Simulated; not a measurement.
Molecular dynamics on a 2×2×2 supercell (16 atoms) of HgSe (F-43m), relaxed with r2SCAN. Forces come from r2SCAN: a Langevin thermostat at fixed volume, 200 K, steps of 1 fs. Spin polarisation is off, nuclei are classical, and the run is far too short for thermal averages.

```yaml
crystal:
  lattice:
    - [0.0, 6.1853493144, 6.1853493144]
    - [6.1853493144, 0.0, 6.1853493144]
    - [6.1853493144, 6.1853493144, 0.0]
  atoms:
    - { symbol: Hg, position: [0.0, 0.0, 0.0] }
    - { symbol: Se, position: [0.125, 0.125, 0.125] }
    - { symbol: Hg, position: [0.0, 0.0, 0.5] }
    - { symbol: Se, position: [0.125, 0.125, 0.625] }
    - { symbol: Hg, position: [0.0, 0.5, 0.0] }
    - { symbol: Se, position: [0.125, 0.625, 0.125] }
    - { symbol: Hg, position: [0.0, 0.5, 0.5] }
    - { symbol: Se, position: [0.125, 0.625, 0.625] }
    - { symbol: Hg, position: [0.5, 0.0, 0.0] }
    - { symbol: Se, position: [0.625, 0.125, 0.125] }
    - { symbol: Hg, position: [0.5, 0.0, 0.5] }
    - { symbol: Se, position: [0.625, 0.125, 0.625] }
    - { symbol: Hg, position: [0.5, 0.5, 0.0] }
    - { symbol: Se, position: [0.625, 0.625, 0.125] }
    - { symbol: Hg, position: [0.5, 0.5, 0.5] }
    - { symbol: Se, position: [0.625, 0.625, 0.625] }
kpoints:
  mp_grid: { grid: [2, 2, 2] }
hamiltonian:
  xc: r2scan
scf:
  occupations: { method: fermi_dirac, width: 0.02 }
md:
  ensemble: nvt_langevin
  temperature: 200
  timestep: 1.0
  n_steps: 20
  initial_velocities: maxwell_boltzmann
  seed: 8202
```

Command: `dft run input.yaml --threads 4 --pin off --max-ram 3686MiB --backend cpu --events-out ev --progress --plain --runs-dir out`. It ended after 7.7 min on 4 threads of Arm Neoverse N1, on a shared host; peak host memory 3.1 GiB.

```
step  t (fs)  T (K)  free energy F from step 0 (meV/atom)  kinetic energy (meV/atom)  largest force (eV/Å)
   0       0    188                                   0.0                       24.2                  0.00
   1       1    185                                   0.0                       24.0                  0.03
   2       2    197                                   0.1                       25.4                  0.06
   3       3    201                                   0.1                       26.0                  0.09
   4       4    187                                   0.2                       24.2                  0.11
   5       5    177                                   0.3                       22.9                  0.14
   6       6    172                                   0.5                       22.2                  0.16
   7       7    177                                   0.6                       22.8                  0.19
   8       8    193                                   0.8                       24.9                  0.21
   9       9    194                                   1.0                       25.0                  0.24
  10      10    186                                   1.2                       24.0                  0.26
  11      11    202                                   1.5                       26.1                  0.29
  12      12    196                                   1.7                       25.3                  0.31
```

The temperature starts at 188 K, is lowest at step 6 (172 K, 6 fs) and ends at 196 K. By the last step the atoms have moved 0.02 Å in the root mean square, the drift of the whole cell taken out, 0.04 Å at most. The job's limit cut the run after 12 of 20 steps.

Positions (Å) and forces (eV/Å) at step 12:
```
Hg  -0.002  -0.013  -0.002     0.042   0.040   0.017
Se   1.575   1.550   1.540    -0.229  -0.067   0.081
Hg   3.073   3.085  -0.004     0.045   0.064   0.027
Se   4.616   4.649   1.539     0.126  -0.104   0.022
Hg   3.084  -0.006   3.104     0.062   0.070   0.003
Se   4.645   1.543   4.645    -0.034   0.050  -0.015
Hg   6.197   3.104   3.090    -0.172  -0.082  -0.094
Se   7.724   4.621   4.619     0.036   0.143   0.119
Hg   0.006   3.095   3.106    -0.017  -0.062  -0.097
Se   1.547   4.620   4.638     0.072   0.092   0.064
Hg   3.100   6.182   3.088     0.022  -0.037   0.121
Se   4.616   7.757   4.641     0.178  -0.178   0.019
Hg   3.090   3.094   6.200     0.053  -0.023   0.009
Se   4.635   4.646   7.753     0.090  -0.006  -0.125
Hg   6.204   6.173   6.163    -0.072   0.098   0.088
Se   7.755   7.726   7.769    -0.202   0.004  -0.238
```
